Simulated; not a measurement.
**How the vibrations of NaHg2 change with volume**

Level of theory: DFT PBEsol, scalar-relativistic, plane waves, PAW. Settings: 420 eV plane-wave cutoff, Γ-centred 12×12×14 mesh, Fermi-Dirac smearing of 0.15 eV. No spin polarisation. Phonons by linear response, acoustic sum rule imposed.

Relaxed structure:
Space group P6/mmm (No. 191). a = 5.046 Å, b = 5.046 Å, c = 3.176 Å, α = 90.00°, β = 90.00°, γ = 120.00°
```
atom site symmetry x y z
  Na    1a     6/mmm  0.0000  0.0000  0.0000
  Hg    2d      -6m2  0.3333  0.6667  0.5000
```

In a metal, frequencies depend on the k mesh and the smearing, soft modes most. Spin–orbit coupling is left out, which can shift energies with elements as heavy as these.

Cells at 0.98 and 1.02 times the equilibrium volume were relaxed in shape and atoms as far as symmetry leaves them free; γ = −d ln ν / d ln V, modes matched by rank.

Q: Give the optical frequencies at Γ (cm⁻¹) at the three volumes and the mode Grüneisen parameters.

A:
```tsv
0.98 V	V	1.02 V	γ	degeneracy
31	30	30	1.32	1
98	95	91	1.84	2
107	104	101	1.61	1
138	132	126	2.17	2
```

Q: What pressures hold the two strained cells, and what bulk modulus follows?

A: 0.69 GPa at 0.98 V and -0.59 GPa at 1.02 V, so B = −dP/d ln V ≈ 32 GPa.

Wall times, where recorded: PBEsol cell relaxation (3 atoms), 61 s; PBEsol fixed-volume relaxation (2 runs, 3 atoms), 61 to 65 s each; PBEsol phonon run (3 runs), 5.1 to 5.4 min each. They ran on one thread of Arm Neoverse V1. This isn't a like-for-like benchmark. The hosts were shared, and the program was a development build.
